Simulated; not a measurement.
Input of a run:

The input input.yaml:

```yaml
crystal:
  lattice:
    - [3.32, 0.0, 0.0]
    - [0.0, 4.54, 0.0]
    - [-2.7868682953, 0.0, 4.5589330534]
  atoms:
    - { symbol: Cu, position: [0.0, 0.5, 0.5] }
    - { symbol: Cu, position: [0.0, 0.0, 0.0] }
    - { symbol: F, position: [0.256, 0.2, 0.8] }
    - { symbol: F, position: [0.744, 0.7, 0.7] }
    - { symbol: F, position: [0.744, 0.8, 0.2] }
    - { symbol: F, position: [0.256, 0.3, 0.3] }
hamiltonian:
  xc: pbesol
  pseudopotentials: { kind: paw }
kpoints:
  mp_grid: { grid: [9, 6, 6] }
scf:
  occupations: { method: fermi_dirac, width: 0.05 }
output:
  forces: true
  stress: true
  eigenvalues: true
relax:
  f_tol: 0.01
  max_steps: 40
  cell: { stress_tol: 0.05 }
```

Potentials or basis: built-in PAW.

The run is started by

```bash
$ dft run input.yaml --threads 2 --pin off --max-ram 5632MiB --backend cpu --events-out ev --progress --plain --runs-dir out
```

Question: Predict the relaxed cell.

Answer: a = 3.220 Å, b = 4.615 Å, c = 5.349 Å, α = 90.00°, β = 120.85°, γ = 90.00°.

Question: Predict the space group after relaxing (to 0.05 Å).

Answer: P2_1/c (No. 14).

Question: Predict the band gap on the k mesh.

Answer: None (metal or under the smearing width).

Question: Estimate the relaxed volume.

Answer: 11.37 Å³/atom.

Step by step:
| step | energy change (eV) | largest force (eV/Å) | volume (Å³) |
| --- | --- | --- | --- |
| 1 | 0.0000 | 0.2253 | 68.72 |
| 2 | -0.0132 | 0.1632 | 68.65 |
| 3 | -0.0255 | 0.0333 | 68.25 |
| 4 | -0.0243 | 0.0086 | 68.53 |
| 5 | -0.0253 | 0.0030 | 68.35 |
| 6 | -0.0253 | 0.0037 | 68.35 |
| 7 | -0.0256 | 0.0035 | 68.35 |
| 8 | -0.0261 | 0.0036 | 68.25 |
| 9 | -0.0258 | 0.0037 | 68.25 |
| 10 | -0.0259 | 0.0006 | 68.24 |
| 11 | -0.0258 | 0.0006 | 68.24 |

Caveat: the plane-wave basis is chosen anew once the cell has moved, so the energies of steps on either side of that aren't comparable; the pressure holds a Pulay correction of +0.8 GPa for the finite cutoff; the run has no spin polarisation; semilocal functionals often make such compounds metallic where correlation or magnetic order opens a gap, which also shifts bond lengths; the PAW data sets come from PBE, with cores solved anew for the run's functional, which leaves a small shift of forces and pressure. With open d or f shells a metallic result of PBEsol can be an artefact of self-interaction; +U or a hybrid may open a gap.
